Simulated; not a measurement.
Set up this calculation, as the native input.

* Task: relaxation of cell and atoms
* Functional: PBEsol
* Potentials or basis: all-electron LAPW, scalar-relativistic
* Basis error allowed: 0.001 eV/atom
* k mesh: 9 × 9 × 9
* Occupations: fermi-dirac, width 0.05 eV
* Spin: no spin polarisation

Crystal: BeSe.

```
CELL_PARAMETERS angstrom
0.00000 2.53500 2.53500
2.53500 0.00000 2.53500
2.53500 2.53500 0.00000
ATOMIC_POSITIONS crystal
Se 0.75000 0.75000 0.75000
Be 0.00000 0.00000 0.00000
```

The input as run:

input.yaml

```yaml
crystal:
  lattice:
    - [0.0, 2.535, 2.535]
    - [2.535, 0.0, 2.535]
    - [2.535, 2.535, 0.0]
  atoms:
    - { symbol: Se, position: [0.75, 0.75, 0.75] }
    - { symbol: Be, position: [0.0, 0.0, 0.0] }
kpoints:
  mp_grid: { grid: [9, 9, 9] }
scf:
  occupations: { method: fermi_dirac, width: 0.05 }
hamiltonian:
  xc: pbesol
  pseudopotentials: { kind: all_electron, lapw: { basis_error: 0.001 } }
output:
  forces: true
  stress: true
relax:
  f_tol: 0.02
  max_steps: 60
  cell: {}
```

Potentials or basis: all-electron LAPW, scalar-relativistic.

The run is started by

```console
$ dft run input.yaml --threads 1 --pin off --max-ram 3072MiB --backend cpu --events-out ev --progress --plain --runs-dir out
```

It gave:

```yaml
Relaxed_volume: 16.86 Å³/atom
Relaxed_cell: a = 3.626 Å, b = 3.626 Å, c = 3.626 Å, α = 60.00°, β = 60.00°, γ = 60.00°
Space_group_after_relaxing_to_0.05_Å: F-43m (No. 216)
Energy_gained_by_relaxing: 5.1 meV/atom
Ionic_steps: 4
Pressure_after_relaxing: 0.0 GPa
Band_gap_on_the_k_mesh: 2.55 eV
```

Caveat: an odd mesh through Γ misses points on the zone boundary, where band edges often lie.

Run time: 34 s on 1 thread of Arm Neoverse N1, with other jobs on the host, peak memory 0.26 GiB.
